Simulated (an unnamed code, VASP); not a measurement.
# MgTe: VASP beside the unnamed code

```
Mg Te
1.0
     3.80563    0.00000    0.00000
    -1.90282    3.29577    0.00000
     0.00000    0.00000    6.20480
Mg Te
2 2
Cartesian
  0.0000 0.0000 3.1024
  0.0000 0.0000 0.0000
  0.0000 2.1972 1.5512
  1.9028 1.0986 4.6536
```

Change from the starting cell: strain -0.080 along x and y, -0.080 along z, atoms carried along.

Alike in both runs: task single point; functional LDA; k mesh 9 × 9 × 4; occupations gaussian, width 0.05 eV; no spin polarisation.

|  | VASP | unnamed code |
| --- | --- | --- |
| version | VASP 6.6.1 | unnamed code |
| potentials or method | VASP PAW LDA potentials, release 64 (Mg, Te) | scalar-relativistic, plane waves, PAW |
| plane-wave cutoff (eV) | 520 | 420 |
| valence electrons in the cell | 16 | 52 |

```csv
,VASP,unnamed code,unnamed code less VASP
gap on the k mesh at the Fermi level (eV),0.63,0.66,+0.032
least direct gap on the mesh (eV),2.53,2.56,+0.034
pressure (GPa),22.6,22.5,-0.12
largest component of the traceless stress (GPa),0.46,0.47,+0.018
```

The two sets of potentials don't hold the same shells in valence.

Caveats: so large a pressure means that the cell lies far from this level's equilibrium, or that cutoff or potentials fall short (VASP); spin-orbit coupling is left out, which moves the levels of the heavy elements; an odd mesh through Γ misses points on the zone boundary, where band edges often lie.
